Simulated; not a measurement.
TiS, 2 atoms in the cell. Symmetry: P-6m2, No. 187, hexagonal system. The conventional cell has a = 3.267 Å, b = 3.267 Å, c = 3.217 Å, α = 90.00°, β = 90.00°, γ = 120.00°. Around Ti (site symmetry -6m2) lie 6 S at 2.48 Å. S (site symmetry -6m2) has 6 Ti at 2.48 Å as nearest neighbours. The cell comes from a database or a generator and needn't be the stable form of this composition.

```yaml
Program: an electronic-structure code
Task: density of states
Functional: PBEsol
Dispersion: D3(BJ)
Potentials_or_basis: JTH PAW
Cutoff: "1230 eV (not typed: the program's choice for these potentials)"
k_mesh: 9 × 9 × 8
Occupations: gaussian, width 0.05 eV
Spin: no spin polarisation
```

Potentials or basis: JTH PAW.

Command:

```console
$ dft run input.yaml --threads 1 --pin off --max-ram 2560MiB --backend cpu --events-out ev --progress --plain --runs-dir out
```

Hardware: 1 thread of Arm Neoverse V2 (shared host).

Q: How long does it take, and how much memory?

A: It took 24 s on 1 thread of Arm Neoverse V2 (shared host), peak memory 0.45 GiB. Counts: scf iterations 6, plane waves 2911, k points 60, bands 15.
